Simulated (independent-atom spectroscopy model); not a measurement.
ZnIn₂Te₄: electron backscattering and penetration

Material: ZnIn₂Te₄, density 5.831 g/cm³ (from a cell in the Crystallography Open Database). Monte Carlo simulation with 6000 electron tracks, free-atom Dirac elastic cross sections and the Joy-Luo stopping power; no straggling, secondaries or channelling.

Beam tilt 70° from the normal.

| beam (keV) | backscatter coefficient | mean exit energy / beam energy | depth holding 99 % of tracks (nm) | median deposition depth (nm) | radius holding 90 % of exits (nm) |
| --- | --- | --- | --- | --- | --- |
| 7 | 0.64 | 0.82 | 270 | 66 | 160 |
| 25 | 0.66 | 0.84 | 2100 | 550 | 1100 |
| 30 | 0.66 | 0.85 | 2800 | 750 | 1600 |

Run: 1.5 s of CPU time on 1 thread of Intel(R) Xeon(R) Processor @ 2.60GHz (shared host), peak memory 0.87 GiB.
